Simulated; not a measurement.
**LuVO₄, one structure, two calculations**

Cell: a structure deposited in the COD whose atoms were relaxed with PBE, the cell held.

Space group I4_1/amd:1 (No. 141); a = 7.0242, c = 6.2355 Å.

```
site  Wyckoff  site symmetry       x       y       z
  Lu       4a           -4m2  0.0000  0.5000  0.2500
   V       4b           -4m2  0.0000  0.0000  0.5000
   O      16h            .m.  0.0000  0.1878  0.3249
```

One atom of each set is listed; the run and its k-mesh use a cell of 12 atoms with edges of 5.86, 5.86, 5.86 Å.

First run. Level of theory: DFT, PBE, plane waves and PAW, scalar-relativistic, 420 eV cutoff, Γ-centred 5×5×5 k-points, Fermi–Dirac smearing 0.02 eV.

```tsv
site	V_zz (10²¹ V/m²)	η
Lu	14.42	0.00
V	-3.31	0.00
O	-2.00	0.84
```

Second run. The same atoms and settings, except that the functional is r2SCAN and the cutoff is 500 eV.

Q: Given the first result, estimate the second.

A: 

```tsv
site	V_zz	η	change of V_zz
Lu	14.59	0.00	+0.17
V	-3.43	0.00	-0.12
O	2.08	0.92	–
```

The largest change of V_zz along a kept axis is on Lu, from 14.42 to 14.59. In per cent, |V_zz| changes by +1 on Lu, +4 on V (all sites that start above 0.5, bar those whose gradient vanishes or changes sign or whose main axis turns by over 40°). On O the largest principal value lies along another axis in the second run, so the two V_zz can't be compared directly.

Without spin–orbit coupling the gradients at and beside Lu can be off by some per cent, at some sites by more.
For the second run: The largest force is 0.3 eV/Å, so the atoms aren't at the calculated equilibrium and relaxing them would move these values.

Timing: of two timed runs behind this (inputs of 12 atoms), the shorter took 45 s of wall time and the longer 58 s, on one thread of Arm Neoverse V1. Launch command: `dft run input.yaml --threads 1 --pin off --max-ram 2560MiB --backend cpu --events-out ev --progress --plain --runs-dir out`. The hosts were shared, so the times are rough. The program was a development build.
